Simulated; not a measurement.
## Run times of several calculations on LuPO4

Cell: 12 atoms, space group I4_1/amd, a = 5.677 Å, b = 5.677 Å, c = 5.677 Å, α = 106.15°, β = 106.15°, γ = 116.33°.

All runs are DFT with the program on 1 thread of Arm Neoverse V2 (aarch64; 8 cores open to the job, memory cap 2.5 GiB, no GPU), a shared host.

Q: Rank the runs by wall time, shortest first.
A. single point, PBE, 420 eV, 5×5×5 k-points, smearing 0.02 eV
B. relaxation of the ions, PBE, 420 eV, 5×5×5 k-points, smearing 0.02 eV
C. single point at relaxed positions, r2SCAN, 500 eV, 5×5×5 k-points, smearing 0.02 eV

A: A (18 s, 0.54 GiB), C (31 s, 0.88 GiB), B (62 s, 0.55 GiB).
